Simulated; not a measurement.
## FeAgS$_{2}$: input and output

Input file of the program:

```yaml
crystal:
  lattice:
    - [0.0, 5.40557, 0.0]
    - [5.40557, 0.0, 0.0]
    - [2.702785, 2.702785, -5.392496]
  atoms:
    - { symbol: Ag, position: [0.0, 0.0, 0.0] }
    - { symbol: Ag, position: [0.75, 0.25, 0.5] }
    - { symbol: Fe, position: [0.5, 0.5, 0.0] }
    - { symbol: Fe, position: [0.25, 0.75, 0.5] }
    - { symbol: S, position: [0.375, 0.4107, 0.75] }
    - { symbol: S, position: [0.5893, 0.125, 0.25] }
    - { symbol: S, position: [0.875, 0.8393, 0.75] }
    - { symbol: S, position: [0.1607, 0.625, 0.25] }
  symmetry: { tolerance: 0.0003 }
kpoints:
  mp_grid: { grid: [7, 7, 7], shift: [0, 0, 0] }
  band_path:
    path:
      - [0.0, 0.0, 0.0]
      - [0.5, 0.5, 0.5]
      - [0.5, 0.5, 0.25]
      - [0.0, 0.5, 0.0]
      - [0.0, 0.0, 0.0]
      - [0.0, 0.0, -0.5]
      - [0.0, 0.37439315, -0.31280343]
      - [0.0, 0.62560685, 0.31280343]
      - [0.0, 0.0, 0.0]
      - [0.5, 0.5, 0.5]
      - [0.37439315, 0.62560685, 0.5]
    npoints: 6
magnetization:
  spin_polarized: false
scf:
  occupations: { method: fermi_dirac }
  lower_state_search: "off"
  max_iter: 200
hamiltonian:
  pseudopotentials: { kind: paw }
  xc: r2scan
basis:
  ecutwfc: 500
  fft_grid_basis: typed
output:
  forces: true
  stress: true
  eigenvalues: true
  bader: true
  populations: true
  elf: true
  write_potential: true
  volumetric_format: npy
  dos:
    e_range: [-12, 8]
    de: 0.05
    projected: { site_lists: { Ag: [Ag], Fe: [Fe], S: [S] } }
checkpoint:
  read: saved_state
```

The saved state is an earlier solution for the same cell, perhaps on another mesh. 

Parts of the output:

```
SCF iter   1: F=-27803.3002 eV  Δρ=5.14e-3  dr2=3.01e-3  dr2_τ=1.57e-2
SCF iter   2: F=-27803.3059 eV  Δρ=5.93e-4  dr2=2.46e-4  dr2_τ=3.06e-5
SCF iter   3: F=-27803.3060 eV  Δρ=2.94e-4  dr2=6.21e-5  dr2_τ=5.32e-6
SCF iter   4: F=-27803.3061 eV  Δρ=4.56e-5  dr2=1.54e-6  dr2_τ=2.73e-7
SCF iter   5: F=-27803.3061 eV  Δρ=2.30e-5  dr2=7.66e-7  dr2_τ=2.03e-8
SCF iter   6: F=-27803.3061 eV  Δρ=8.43e-6  dr2=1.05e-7  dr2_τ=2.55e-9
SCF iter   7: F=-27803.3061 eV  Δρ=4.15e-6  dr2=1.63e-8  dr2_τ=4.64e-10
Free energy (F): -27803.3061 eV
Harris-Foulkes:  -27803.3061 eV  (|F-HF|=1.54e-8)
Internal energy: -27803.0793 eV  (E = F + TS)
E sigma→0 (E₀):  -27803.1927 eV
Entropy (-TS):   -0.2268 eV (-28.350 meV/atom)
Fermi energy:    8.8674 eV
--- Per-component energies (eV) ---
  E_band       = -1549.7005
  E_kinetic    = 2179.3467
  E_local      = -13044.4141  (includes V_loc(G=0)·N_el)
  E_nonlocal   = 721.0123
  E_hartree    = 5631.3313
  E_xc         = -944.7895
  E_vxc        = -1232.5822  (∫ρ·V_xc dr)
  E_paw        = -13038.7015  (= ΣΔE_a)
  E_vpaw       = -1515.2062  (= ΣTr[D̂ρ^β])
  E_aug_tail   = 0.0007  (compensation charges beyond the density's cutoff)
  E_vtau       = 79.4695  (kinetic-family band-sum trace: ∫τ·v_τ [+ j·A + Jᵃ·Aᵃ] dr)
  E_ewald      = -9304.8285
  E_core_change = -2.0366  (= ΣΔE_core)
  E_smearing   = -0.2268  (= −TS)
--- Forces (eV/Å), atoms counted from 1 ---
  atom   1  Ag     0.0000     0.0000     0.0000
  atom   2  Ag     0.0000     0.0000     0.0000
  atom   3  Fe     0.0000     0.0000     0.0000
  atom   4  Fe     0.0000     0.0000     0.0000
  atom   5  S      1.5523     0.0000     0.0000
  atom   6  S      0.0000    -1.5523     0.0000
  atom   7  S     -1.5523     0.0000     0.0000
  atom   8  S      0.0000     1.5523     0.0000
--- Stress (GPa, compression-positive) ---
       -4.2024       0.0000       0.0000
        0.0000      -4.2024       0.0000
        0.0000       0.0000      -6.3069
  P = ⅓ Tr σ = -4.9039 GPa (-49.039 kbar)
--- Bader charges: 8 sites ---
  site symbol  charge [e]  shift [e]
     0     Ag      0.4797     0.0050
     1     Ag      0.4797     0.0050
     2     Fe      0.8800     0.0038
     3     Fe      0.8800     0.0038
     4      S     -0.6799     0.0044
     5      S     -0.6799     0.0044
     6      S     -0.6799     0.0044
     7      S     -0.6799     0.0044
```

Origin: a database entry at a rescaled volume. Caveats: no spin polarisation, so a magnetic state may lie lower; atoms or cell far from equilibrium.

Time and hardware: the run behind this (8 atoms in its input) took 1.7 min (wall time) on one thread (processor not recorded). The program was a development build.
